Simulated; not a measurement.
Crystal: C.

```
C
1.0
     0.00000    1.78337    1.78337
     1.78337    0.00000    1.78337
     1.78337    1.78337    0.00000
C
2
Direct
  0.75000 0.75000 0.75000
  0.50000 0.50000 0.50000
```

This isn't the form of C at room conditions, which is graphite.

Base run:

```yaml
Program: an electronic-structure code
Functional: PBE
Potentials_or_basis: built-in PAW
Cutoff: 300 eV
Density_cutoff: 1200 eV
k_mesh: 13 × 13 × 13
Occupations: fermi-dirac, width 0.05 eV
Spin: no spin polarisation
```

Its results: band gap on the k mesh 4.12 eV, indirect (least direct gap 5.60 eV); pressure 1.4 GPa.

Problem. After a change of settings the same cell gave: band gap on the k mesh 4.49 eV, indirect (least direct gap 5.72 eV); pressure 31.8 GPa. Which change was it?
A. functional from PBE to exchange-only PBE; cutoff from 300 eV to 420 eV (not typed: the program's choice for these potentials)
B. cutoff from 300 eV to 420 eV (not typed: the program's choice for these potentials); k mesh from 13 × 13 × 13 to 17 × 17 × 17
C. potentials or basis from built-in PAW to SPMS NC; cutoff from 300 eV to 1034 eV (not typed: the program's choice for these potentials)
D. potentials or basis from built-in PAW to built-in PAW polarizable; cutoff from 300 eV to 420 eV (not typed: the program's choice for these potentials)

Solution. A.

Caveats: odd divisions of the mesh miss points on the zone boundary, where band edges often lie, so the gap on the mesh can be too wide (some runs); the pressure holds a Pulay correction of +15.2 GPa for the finite cutoff (some runs); the cutoff lies under the one recommended for these potentials (some runs); the pressure on the cell as given is tens of GPa (some runs); the PAW data sets come from PBE, with cores solved anew for the run's functional, which leaves a small shift of forces and pressure (some runs).

Run times: 5 timed runs behind this (inputs of 2 atoms) took 0.45 to 2.4 s of wall time each (median 1.3 s), on 2 threads of Intel Xeon Platinum 8259CL (Skylake/Cascade Lake). For example: PBE single point (2 runs), 0.45 to 1.2 s each; PBE band structure (2 runs), 1.3 to 2.4 s each. Launch command: `dft run input.yaml --threads 2 --pin off --max-ram 5120MiB --backend cpu --events-out ev --progress --plain --runs-dir out`. The times give a sense of scale, and aren't a controlled comparison. The hosts were shared, so the times are rough. The program was a development build.
